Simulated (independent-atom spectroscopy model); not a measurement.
**Data sheet for KGdS₂ from an independent-atom model**

Density 4.127 g/cm³ (from a cell in the Crystallography Open Database); formula mass 260 g/mol; mass fractions K 15.0 %, Gd 60.4 %, S 24.6 %.

**Photoelectron survey.** Simulated survey. Each area is atoms × Dirac-Hartree-Slater cross section × dipole angular factor (unpolarised light) × TPP-2M mean free path, with flat transmission and tabulated elemental binding energies, so there are no chemical shifts. The TPP-2M gap parameter is set to 0, which shortens the paths if the solid is an insulator. Listed are full shells bound by more than 14 eV, with kinetic energy above 150 eV and area above 1 % of the strongest (a doublet is listed only if both partners pass the cuts on binding and kinetic energy, and then whole if its stronger partner passes 1 %); Auger lines and the 2s levels of N, O and F are left out, and shallow levels are bands in real solids.

Conditions: photon energy 1253.6 eV, 54.7° between source and analyser.

```tsv
binding energy (eV)	assignment	relative intensity
18.3	K 3p	4.3
20.0	Gd 5p	8.2
34.8	K 3s	3.0
36.0	Gd 5s	2.8
142.6	Gd 4d	100.0
162.5	S 2p3/2	24.9
163.6	S 2p1/2	12.7
230.9	S 2s	26.5
271.0	Gd 4p3/2	31.3
286.0	Gd 4p1/2	13.5
294.6	K 2p3/2	26.3
297.3	K 2p1/2	13.4
378.6	K 2s	18.4
378.6	Gd 4s	11.1
```

**Electron-excited X-ray lines.** Calculated thin-foil intensities (RBEB ionisation, xraylib yields and rates) for an ideal detector. Only a fixed set of main lines is modelled (Kα, Kβ; from Sc Lℓ, Lη, Lα, Lβ1-4,6,15, Lγ1-3; from Gd Mα and Mβ, which are rough), and Siegbahn partners within 80 eV are merged at their weighted mean. Lines under 0.5 % are left out.

Conditions: 200 keV beam, spectrum up to 10 keV.

Peaks as energy (keV) (assignment, relative intensity): 1.185 (Gd Mα1,2, 29.4), 1.217 (Gd Mβ, 11.8), 2.307 (S Kα1,2, 100.0), 2.464 (S Kβ1,3, 6.2), 3.313 (K Kα1,2, 53.3), 3.590 (K Kβ1,3, 6.2), 5.362 (Gd Lℓ, 2.1), 6.050 (Gd Lη, 0.62), 6.054 (Gd Lα1,2, 50.9), 6.687 (Gd Lβ4, 4.4), 6.713 (Gd Lβ1, 22.8), 6.832 (Gd Lβ3, 6.3), 7.102 (Gd Lβ2,15, 8.6), 7.790 (Gd Lγ1, 4.0), 8.098 (Gd Lγ2,3, 2.6).

**Photon attenuation.** Mixture-rule values, computed from tabulated elemental coefficients (Elam et al. 2002): photoabsorption, coherent and incoherent scattering.

```
hν (keV)  μ/ρ (cm²/g)  half-value layer (mm)  photo (%)  coherent (%)  incoherent (%)
    3.05         1097                0.00153       99.5           0.5             0.0
       5        384.3                0.00437       98.9           1.1             0.0
      15        63.93                 0.0263       97.4           2.5             0.1
   17.48        42.43                 0.0396       96.7           3.1             0.2
    35.1        6.568                  0.256       90.4           7.8             1.8
    55.8        8.778                  0.191       95.8           2.8             1.4
   59.54        7.426                  0.226       95.3           3.0             1.6
     300       0.1886                   8.91       44.5           6.8            48.7
   661.7      0.08197                   20.5       14.1           3.4            82.5
```
